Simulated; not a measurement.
A field-response calculation (clamped ions) of an 18-atom cell of Bi2WO6 (Aea2) from a materials database with the program, at the level r2SCAN. The cell was relaxed beforehand with r2SCAN.

```yaml
crystal:
  lattice:
    - [5.4957584654, 0.0, 0.0]
    - [0.0, 8.2804161934, 2.759050937]
    - [0.0, -8.2804161934, 2.759050937]
  atoms:
    - { symbol: Bi, position: [0.0246628377, 0.7179205012, 0.3714013248] }
    - { symbol: Bi, position: [0.9753371623, 0.3714013248, 0.7179205012] }
    - { symbol: Bi, position: [0.4753371623, 0.2179205012, 0.8714013248] }
    - { symbol: Bi, position: [0.5246628377, 0.8714013248, 0.2179205012] }
    - { symbol: W, position: [0.5, 0.5076977283, 0.5076977283] }
    - { symbol: W, position: [0.0, 0.0076977283, 0.0076977283] }
    - { symbol: O, position: [0.4225896842, 0.5406800429, 0.3265069751] }
    - { symbol: O, position: [0.5774103158, 0.3265069751, 0.5406800429] }
    - { symbol: O, position: [0.0774103158, 0.0406800429, 0.8265069751] }
    - { symbol: O, position: [0.9225896842, 0.8265069751, 0.0406800429] }
    - { symbol: O, position: [0.2433964322, 0.1945428733, 0.2355778554] }
    - { symbol: O, position: [0.7566035678, 0.2355778554, 0.1945428733] }
    - { symbol: O, position: [0.7659436796, 0.0084608796, 0.5072118293] }
    - { symbol: O, position: [0.2340563204, 0.5072118293, 0.0084608796] }
    - { symbol: O, position: [0.7340563204, 0.5084608796, 0.0072118293] }
    - { symbol: O, position: [0.2659436796, 0.0072118293, 0.5084608796] }
    - { symbol: O, position: [0.7433964322, 0.7355778554, 0.6945428733] }
    - { symbol: O, position: [0.2566035678, 0.6945428733, 0.7355778554] }
kpoints:
  mp_grid: { grid: [4, 4, 4] }
hamiltonian:
  xc: r2scan
scf:
  occupations: { method: fixed }
dielectric: {}
```

In the abridged output below, numbers in square brackets stand for lines, or ends of lines, that were taken out.
```
Pseudopotential: Bi, paw, valence charge 15, recommended cutoff 500 eV (meta_gga)
Pseudopotential: W, paw, valence charge 14, recommended cutoff 500 eV (meta_gga)
Pseudopotential: O, paw, valence charge 6, recommended cutoff 500 eV (meta_gga)
Functional definition: r2SCAN
Crystal: 18 atoms, lattice volume = 251.113 Å³
[1]
Bands: 98, of which v1, the nominal top of the filled ones, is band 80 counted from 1 (79 counted from 0)
Symmetry: 4 space group operations
[2]
SCF 1 converged in 11 iterations: F = -77263.814904 eV  dr2 = 4.13e-11
SCF 1 converged in 5 iterations: F = -77263.368805 eV  dr2 = 3.07e-8
SCF converged after 11 iterations
Free energy (F): -77263.814904 eV
Fermi energy:    9.118696 eV
  ε∞ (high-frequency dielectric tensor):
[3]
  Born effective charges Z* (e; rows j = field, columns β = displacement):
    site 0:
[4]
    site 1:
[5]
    site 2:
[6]
    site 3:
[7]
    site 4:
[8]
    site 5:
[9]
    site 6:
[10]
    site 7:
[11]
    site 8:
[12]
    site 9:
[13]
    site 10:
[14]
    site 11:
[15]
    site 12:
[16]
    site 13:
[17]
    site 14:
[18]
    site 15:
[19]
    site 16:
[20]
    site 17:
[21]
  ε∞ is read to err by 2.5e-2, Z* by 9.1e-2 e
```

Problem. Give the withheld lines. They hold ε∞ (with the ionic part, where printed), the Born charges, the count of irreducible k points, cutoff and plane waves at Γ.

Solution.
```
[1]
Basis set: ecut = 500 eV, 6357 PW (Γ)
[2]
k-points: 36 of 64 (irreducible under 1 space group operation, time reversal used)
[3]
        5.719427     0.000000     0.000000
        0.000000     5.738619     0.000000
        0.000000     0.000000     5.519038
[4]
         4.72180   -0.42218   -0.29666
        -0.82497    4.41674   -0.52731
        -0.26904   -0.01487    4.84408
[5]
         4.72180   -0.42218    0.29666
        -0.82497    4.41674    0.52731
         0.26904    0.01487    4.84408
[6]
         4.72180    0.42218    0.29666
         0.82497    4.41674   -0.52731
         0.26904   -0.01487    4.84408
[7]
         4.72180    0.42218   -0.29666
         0.82497    4.41674    0.52731
        -0.26904    0.01487    4.84408
[8]
         7.97885   -0.52339    0.00000
        -0.41341    8.01579    0.00000
         0.00000    0.00000    6.55611
[9]
         7.97885    0.52339    0.00000
         0.41341    8.01579    0.00000
         0.00000    0.00000    6.55611
[10]
        -2.12681    1.22655    0.02248
         1.15560   -4.49261    1.29509
         0.29262    0.64584   -2.25461
[11]
        -2.12681    1.22655   -0.02248
         1.15560   -4.49261   -1.29509
        -0.29262   -0.64584   -2.25461
[12]
        -2.12681   -1.22655   -0.02248
        -1.15560   -4.49261    1.29509
        -0.29262    0.64584   -2.25461
[13]
        -2.12681   -1.22655    0.02248
        -1.15560   -4.49261   -1.29509
         0.29262   -0.64584   -2.25461
[14]
        -3.61324    0.41342   -2.10182
         0.38582   -1.32823    0.23608
        -2.01153    0.32230   -2.90576
[15]
        -3.61324    0.41342    2.10182
         0.38582   -1.32823   -0.23608
         2.01153   -0.32230   -2.90576
[16]
        -2.97118    0.58973    0.17303
         0.28778   -2.60379   -0.32742
        -0.20467   -0.24801   -2.96177
[17]
        -2.97118    0.58973   -0.17303
         0.28778   -2.60379    0.32742
         0.20467    0.24801   -2.96177
[18]
        -2.97118   -0.58973   -0.17303
        -0.28778   -2.60379   -0.32742
         0.20467   -0.24801   -2.96177
[19]
        -2.97118   -0.58973    0.17303
        -0.28778   -2.60379    0.32742
        -0.20467    0.24801   -2.96177
[20]
        -3.61324   -0.41342   -2.10182
        -0.38582   -1.32823   -0.23608
        -2.01153   -0.32230   -2.90576
[21]
        -3.61324   -0.41342    2.10182
        -0.38582   -1.32823    0.23608
         2.01153    0.32230   -2.90576
```

The electronic dielectric tensor ε∞ is 5.72, 5.74 and 5.52 along x, y and z. Born charges, averaged over directions: Bi +4.66, W +7.52, O -2.96 to -2.62 e. The program notes that the ground state's band table doesn't vouch for all the bands that the response reads.

Wall time 3.3 min on 1 × NVIDIA H100 80GB HBM3 with 2 threads of AMD EPYC 7R13 Processor (Zen 3), with other jobs on the host, load about 3.8 per core; peak host memory 7.5 GiB.

Calculated for a static, non-magnetic cell.
